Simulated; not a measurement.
# NbH$_{2}$ (Fm-3m), one atom moved over a plane

These are results of an electronic-structure code, DFT r2SCAN, scalar-relativistic, plane waves, PAW, not measurements. The runs took a 500 eV cutoff, a Γ-centred 18×18×18 mesh and Gaussian smearing (0.15 eV). No spin polarisation. Energies are free energies at this smearing, counted from the undisturbed cell; pressure is positive in compression.

Reference structure (as given, not relaxed at this level; it stands at -1.9 GPa, and it needn't be the usual structure):

```
Nb H
1.0
     0.00000    2.28150    2.28150
     2.28150    0.00000    2.28150
     2.28150    2.28150    0.00000
Nb H
1 2
Direct
  0.00000 0.00000 0.00000
  0.25000 0.25000 0.25000
  0.75000 0.75000 0.75000
```

Atom 2 (H) is moved by p along (0.707, 0.707, 0.000) and q along (0.000, 0.000, 1.000) (Å), all else fixed. Points are written (p, q).

Energy above the undisturbed cell in eV/cell (a dash: not computed):

| p \ q | -0.450 | -0.225 | 0.000 | 0.225 | 0.450 |
| --- | --- | --- | --- | --- | --- |
| -0.450 | ? | 1.30 | 0.58 | 0.34 | 0.47 |
| -0.225 | ? | – | 0.13 | – | 0.47 |
| 0.000 | 0.48 | – | 0.00 | – | 0.48 |
| 0.225 | ? | – | 0.13 | – | 0.47 |
| 0.450 | ? | 1.30 | 0.58 | 0.34 | 0.47 |

Q: Fill in the withheld energies.

A: (-0.450, -0.450): 2.54; (-0.225, -0.450): 0.94; (0.225, -0.450): 0.94; (0.450, -0.450): 2.54.

Timing: 10 of the runs behind this (r2SCAN single point; inputs of 3 atoms) needed 6.4 to 86 s of wall time each (median 59 s), on one thread of Arm Neoverse V2. Launch command: `dft run input.yaml --threads 1 --pin off --max-ram 2560MiB --backend cpu --events-out ev --progress --plain --runs-dir out`. The hosts were shared, so the times are rough. The program was a development build.
